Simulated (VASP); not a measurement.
# BaO (P6_3mc) in VASP: notebook

Runs on BaO. Level: LDA. Tasks: single point.

Program: VASP 6.6.1. These are calculated values, not measurements. Logs are shortened: lines on timing, memory, paths and dates and some standing lists are left out, and cuts for length are marked.

## 1. The structure

The structure is hexagonal, space group P6_3/mmc (No. 194). The conventional cell has a = 4.382 Å, b = 4.382 Å, c = 5.460 Å, α = 90.00°, β = 90.00°, γ = 120.00°. Ba (site symmetry -6m2) is surrounded by 5 O at 2.53 to 2.73 Å. O (site symmetry -6m2) has 5 Ba at 2.53 to 2.73 Å as nearest neighbours.

The cell comes from a database or a generator and needn't be the stable form of this composition.

## 2. Single point, LDA

INCAR reads:

```
SYSTEM = BaO
  PREC = Accurate
  ENCUT = 520
  EDIFF = 1E-6
  ISMEAR = 0
  SIGMA = 0.05
  LREAL = .FALSE.
  LASPH = .TRUE.
  NELM = 100
  ALGO = Normal
  ISIF = 2
  LWAVE = .FALSE.
  LCHARG = .FALSE.
  NBANDS = 24
```

KPOINTS reads:

```
Automatic mesh
0
G
  9 9 6
  0 0 0
```

POSCAR reads:

```
BaO
1.0
    4.3815000000      0.0000000000      0.0000000000
   -2.1907500000      3.7944903067      0.0000000000
    0.0000000000      0.0000000000      5.4599519773
Ba O
2 2
Direct
    0.6666666667      0.3333333333      0.4375743965
    0.3333333333      0.6666666667      0.9375743965
    0.6666666667      0.3333333333      0.9374256035
    0.3333333333      0.6666666667      0.4374256035
```

Potentials or basis: VASP PAW LDA potentials, release 64 (Ba_sv, O).

Started as:

```bash
$ cat potpaw_LDA.64/Ba_sv/POTCAR potpaw_LDA.64/O/POTCAR > POTCAR
$ mpirun -np 1 vasp_std > vasp.out
```

OUTCAR:

```text
SYSTEM = BaO
   PREC = Accurate
   ENCUT = 520
   EDIFF = 1E-6
   ISMEAR = 0
   LREAL = .FALSE.
   LASPH = .TRUE.
   NELM = 100
   ISIF = 2

 ion  position               nearest neighbor table
   1  0.667  0.333  0.438-   4 2.53   4 2.53   4 2.53   3 2.73   3 2.73   2 3.72   2 3.72   2 3.72
                             2 3.72   2 3.72   2 3.72
   2  0.333  0.667  0.938-   3 2.53   3 2.53   3 2.53   4 2.73   4 2.73   1 3.72   1 3.72   1 3.72
                             1 3.72   1 3.72   1 3.72
   3  0.667  0.333  0.937-   2 2.53   2 2.53   2 2.53   1 2.73   1 2.73
   4  0.333  0.667  0.437-   1 2.53   1 2.53   1 2.53   2 2.73   2 2.73

  LATTYP: Found a hexagonal cell.
 ALAT       =     4.3815000000
 C/A-ratio  =     1.2461376189

  Lattice vectors:

 A1 = (   4.3815000000,   0.0000000000,   0.0000000000)
 A2 = (  -2.1907500000,   3.7944903067,   0.0000000000)
 A3 = (   0.0000000000,   0.0000000000,   5.4599519773)

Analysis of symmetry for initial positions (statically):
=====================================================================
 Subroutine PRICEL returns:
 Original cell was already a primitive cell.

 Routine SETGRP: Setting up the symmetry group for a
 hexagonal supercell.

 Subroutine GETGRP returns: Found 12 space group operations
 (whereof  6 operations were pure point group operations)
 out of a pool of 24 trial point group operations.

The static configuration has the point symmetry C_3v.
 The point group associated with its full space group is C_6v.

Analysis of symmetry for dynamics (positions and initial velocities):
=====================================================================
 Subroutine PRICEL returns:
 Original cell was already a primitive cell.

 Routine SETGRP: Setting up the symmetry group for a
 hexagonal supercell.

 Subroutine GETGRP returns: Found 12 space group operations
 (whereof  6 operations were pure point group operations)
 out of a pool of 24 trial point group operations.

The dynamic configuration has the point symmetry C_3v.
 The point group associated with its full space group is C_6v.

 Subroutine INISYM returns: Found 12 space group operations
 (whereof  6 operations are pure point group operations),
 and found     1 'primitive' translations

----------------------------------------------------------------------------------------

                                     Primitive cell

  volume of cell :      90.7748

[... 92 lines left out ...]
   EDIFF  = 0.1E-05   stopping-criterion for ELM
   LREAL  =      F    real-space projection
   EDIFFG = 0.1E-04   stopping-criterion for IOM
   NSW    =      0    number of steps for IOM
   IBRION =     -1    ionic relax: 0-MD 1-quasi-New 2-CG
   NFREE  =      0    steps in history (QN), initial steepest desc. (CG)
   ISIF   =      2    stress and relaxation
   ISYM   =      2    0-nonsym 1-usesym 2-fastsym
   POTIM  = 0.5000    time-step for ionic-motion
   TEBEG  =    0.0;   TEEND  =   0.0 temperature during run
   PSTRESS=    0.0 pullay stress
   NELECT =      32.0000    total number of electrons
   NUPDOWN=      -1.0000    fix difference up-down
   EMIN   =  10.00;   EMAX   =-10.00  energy-range for DOS
   EFERMI =   0.00;   METHOD = LEGACY
   ISMEAR =     0;   SIGMA  =   0.05  broadening in eV -4-tet -1-fermi 0-gaus
   EFERMI_NEDOS =   21; number of points for ismear=-14 and -15
   IALGO  =     38    algorithm
   IMIX   =      4    mixing-type and parameters
     AMIX     =   0.40;   BMIX     =  1.00
     AMIX_MAG =   1.60;   BMIX_MAG =  1.00
  volume/ion in A,a.u.               =      22.69       153.14
  Fermi-wavevector in a.u.,A,eV,Ry     =   1.156476  2.185422 18.196918  1.337436
  Thomas-Fermi vector in A             =   2.293095
   LORBIT       =      0    0 simple, 1 ext, 2 COOP (PROOUT), +10 PAW based schemes
   GGA     = CA    functional components
   LHFCALC =     F    Hartree Fock is set to
   AEXX    =    0.0000 exact exchange contribution
   IVDW    =     0    specifies the selected vdW correction
   LEPSILON=     F    determine dielectric tensor
   LRPA    =     F    only Hartree local field effects (RPA)
 non-spin polarized calculation
 Gauss-broadening in eV      SIGMA  =   0.05
  energy-cutoff  :      520.00
  volume of cell :       90.77
 maximum number of plane-waves:      2468
 NGX is ok and might be reduce to    36
   NGX = 17   NGY = 17   NGZ = 21

 number of electron      31.9999992 magnetization

 Free energy of the ion-electron system (eV)
  ---------------------------------------------------
  ext. energy  EPLUGINS =         0.00000000
  ---------------------------------------------------
  free energy    TOTEN  =       -25.94674333 eV

  energy without entropy =      -25.94674333  energy(sigma->0) =      -25.94674333

 E-fermi :   1.6180     XC(G=0):  -9.5395

 val. band max:        1.3906701875   @ k =   0.3333   0.3333   0.0000
 cond. band min:       3.3012007353   @ k =   0.3333   0.3333   0.0000
 fundamental gap:      1.9105305478
 Fermi energy:         1.6180199690

 k-point     1 :       0.0000    0.0000    0.0000
  band No.  band energies     occupation
      1     -24.3224      2.00000
      2     -23.8560      2.00000
      3     -13.9356      2.00000
      4     -13.6231      2.00000
      5     -10.5634      2.00000
      6      -9.6220      2.00000
[... 637 lines left out ...]
     23       8.9358      0.00000
     24      10.2520      0.00000

 [... further k-points ...]

------------------------ aborting loop because EDIFF is reached ----------------------------------------

  FORCE on cell =-STRESS in cart. coord.  units (eV):
  Direction    XX          YY          ZZ          XY          YZ          ZX
  --------------------------------------------------------------------------------------
  -------------------------------------------------------------------------------------
  Total        2.8487880      2.8487880      1.7902513      0.0000000     -0.0000000      0.0000000
  in kB       50.2811997     50.2811997     31.5979933      0.0000000     -0.0000000      0.0000000
  external PRESSURE =      44.0534642 kB  Pullay stress =       0.0000000 kB

 VOLUME and BASIS-vectors are now :
 -----------------------------------------------------------------------------
  energy-cutoff  :      520.00
  volume of cell :       90.77
      direct lattice vectors                 reciprocal lattice vectors
     4.381500000  0.000000000  0.000000000     0.228232341  0.131770003  0.000000000
    -2.190750000  3.794490307  0.000000000     0.000000000  0.263540006  0.000000000
     0.000000000  0.000000000  5.459951977     0.000000000  0.000000000  0.183151794

 POSITION                                       TOTAL-FORCE (eV/Angst)
 -----------------------------------------------------------------------------------
      2.19075      1.26483      2.38914        -0.000000      0.000000     -0.000549
     -0.00000      2.52966      5.11911        -0.000000      0.000000     -0.000549
      2.19075      1.26483      5.11830         0.000000      0.000000      0.000549
     -0.00000      2.52966      2.38832        -0.000000     -0.000000      0.000549
 -----------------------------------------------------------------------------------
    total drift:                               -0.000000      0.000000      0.000279

  FREE ENERGIE OF THE ION-ELECTRON SYSTEM (eV)
  ---------------------------------------------------
  free  energy   TOTEN  =       -25.9467433268 eV

  energy  without entropy=      -25.9467433268  energy(sigma->0) =      -25.94674333
```

stdout:

```text
POSCAR found type information on POSCAR BaO
 POSCAR found :  2 types and       4 ions
 scaLAPACK will be used
 LDA part: xc-table for (Slater(with rela. corr.)+CA(PZ))
 , standard interpolation
 POSCAR, INCAR and KPOINTS ok, starting setup
 FFT: planning ... GRIDC
 FFT: planning ... GRID_SOFT
 FFT: planning ... GRID
 WAVECAR not read
 entering main loop
```

Wall time 96 s (1 thread of Intel Xeon Platinum 8488C (Sapphire Rapids), shared host); peak memory 0.24 GiB.

Results:

```
Free energy            : -25.9467 eV
Pressure               : 4.4 GPa
Band gap on the k mesh : 1.91 eV, direct
```

Stress tensor (GPa, compression positive):
```
5.03 0.00 0.00
0.00 5.03 0.00
0.00 0.00 3.16
```

Caveat: spin-orbit coupling is left out, which moves the levels of the heavy elements; an odd mesh through Γ misses points on the zone boundary, where band edges often lie. Expect the measured gap to be larger: semilocal functionals such as LDA lack the derivative discontinuity.

## 3. Single point, LDA

This run uses another cell than the first one, of 26.30 Å³/atom, 1.159 times its volume.

INCAR reads:

```
SYSTEM = BaO
ALGO = Fast ; EDIFF = 1E-6
ENCUT = 520 ; GGA = CA
ISIF = 2 ; ISMEAR = 0
LASPH = .TRUE. ; LCHARG = .FALSE.
LREAL = .FALSE. ; LWAVE = .FALSE.
NBANDS = 24 ; NELM = 100
PREC = Accurate ; SIGMA = 0.05
```

KPOINTS reads:

```
k-points
0
G
  9 9 6
  0 0 0
```

POSCAR reads:

```
BaO
1.0
    4.5816000000      0.0000000000      0.0000000000
   -2.2908000000      3.9677819900      0.0000000000
    0.0000000000      0.0000000000      5.7875000000
Ba O
2 2
Direct
    0.6666666667      0.3333333333      0.4375743965
    0.3333333333      0.6666666667      0.9375743965
    0.6666666667      0.3333333333      0.9374256035
    0.3333333333      0.6666666667      0.4374256035
```

Potentials or basis: VASP PAW LDA potentials, release 64 (Ba_sv, O).

Started as:

```bash
$ cat potpaw_LDA.64/Ba_sv/POTCAR potpaw_LDA.64/O/POTCAR > POTCAR
$ mpirun -np 1 vasp_std > vasp.out
```

Wall time 2.9 min (1 thread of Intel Xeon Platinum 8488C (Sapphire Rapids), shared host); peak memory 0.26 GiB.

The run converged. Its results:

```yaml
Free_energy: -25.8614 eV
Pressure: -4.9 GPa
Band_gap_on_the_k_mesh: 2.00 eV, indirect (least direct gap 2.14 eV)
```

Stress tensor (GPa, compression positive):
```
-4.34  0.00  0.00
 0.00 -4.34  0.00
 0.00  0.00 -6.14
```

Levels at points of the mesh, in eV from the valence-band top:
| k point | band 14 | band 15 | band 16 | band 17 | band 18 | band 19 |
| --- | --- | --- | --- | --- | --- | --- |
| (0.00, 0.00, 0.00) | -0.97 | -0.39 | -0.15 | 2.00 | 4.65 | 4.65 |
| (0.00, 0.00, 0.50) | -1.23 | -1.17 | -1.17 | 3.43 | 3.43 | 6.06 |

Caveat: spin-orbit coupling is left out, which moves the levels of the heavy elements; an odd mesh through Γ misses points on the zone boundary, where band edges often lie. A hybrid or GW would open this gap; LDA tends to underestimate it.
